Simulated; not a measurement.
Gd₂SeO₂ (Ce2O2S-type structure)

**What was measured.** A cell as deposited of trigonal Gd2SeO2 (space group P-3m1), temperature not stated, from the Crystallography Open Database (1960), has a, c = 3.873, 6.854 Å and 17.81 Å³/atom.

The computed numbers are results of PBE, scalar-relativistic (collinear spin) in a plane-wave PAW code at 420 eV, Γ-centred 8×4×4 mesh, 0.05 eV Gaussian smearing. The datasets are the program's generated set soft_2.

```xyz
10
Lattice="3.9055 0.0000 0.0000 -3.9055 6.7598 -0.0002 0.0000 -0.0002 6.9107" Properties=species:S:1:pos:R:3 pbc="T T T"
Gd    0.0000    2.2543    2.0036
Gd    1.9527    1.1254    4.9070
O     0.0000    2.2525    4.3222
O     1.9527    1.1273    2.5883
Se   -3.9055    6.7597    6.9105
Gd   -1.9527    5.6343    2.0035
Gd    0.0000    4.5053    4.9069
O    -1.9527    5.6324    4.3222
O     0.0000    4.5072    2.5883
Se   -1.9527    3.3798    6.9106
```

The start was a prototype's sites filled with these elements; the Crystallography Open Database holds the compound in this structure.

Magnetic state: antiferromagnetic, site spin moments Gd 6.79, -6.79 μB.

The geometry was relaxed with PBE and stays fixed; the gap of the first row includes a band path, the others are on their meshes. A negative pressure means that the level wants a smaller cell.

```csv
level,k-mesh,gap (eV),P (GPa),largest spin moment (μB),f electrons (Löwdin),rough cost (core-min)
PBE,8×4×4,1.68,0.0,6.79,7.13,–
LDA,8×4×4,1.49,-8.0,6.78,7.14,–
```

Give the gap, the largest spin moment and the pressure for PBEsol (8×4×4).

Gap 1.61 eV, pressure -4.6 GPa, largest spin moment 6.79 μB.

And under r²SCAN (8×4×4, 500 eV): gap, the largest spin moment, pressure?

Gap 2.49 eV, pressure -1.4 GPa, largest spin moment 6.87 μB; cost of the order of 5 core-minutes.

**Reading the ladder.**

To first order a pressure P at this geometry moves the equilibrium volume by ΔV/V ≈ P/B0, with B0 = 103 GPa from PBE's equation of state: r²SCAN −1.42/102.9 = −1.4 %, about 18.0 Å³/atom; PBEsol −4.62/102.9 = −4.5 %, about 17.4 Å³/atom; LDA −7.96/102.9 = −7.7 %, about 16.8 Å³/atom (from 18.24). These are estimates, not relaxations, and those over 6 % overshoot where the cell shrinks, since it stiffens.

The database's cell has 17.81 Å³/atom; among these estimates r²SCAN comes closest.

The pressures rise from LDA over PBEsol to PBE. The gradient terms favour an uneven density and so weaken the binding; PBEsol's are smaller than PBE's, and LDA has none.

**Comparison.** The computed cell (3.903, 6.911 Å, 18.24 Å³/atom) differs from the database's by +2.5 % in volume, about +0.8 % in length. PBE usually overestimates volumes by a few per cent.

No row holds spin–orbit coupling, which matters for elements this heavy.

Semilocal functionals without a U place occupied f levels too high and empty ones too low, so gaps that touch them come out too small. The run wasn't fully tested for a lower electronic state.

Levels after the first row that show no cost went on from its state.

Pressures are a third of the stress tensor's trace; costs are rough, on shared cores (Arm Neoverse V1).
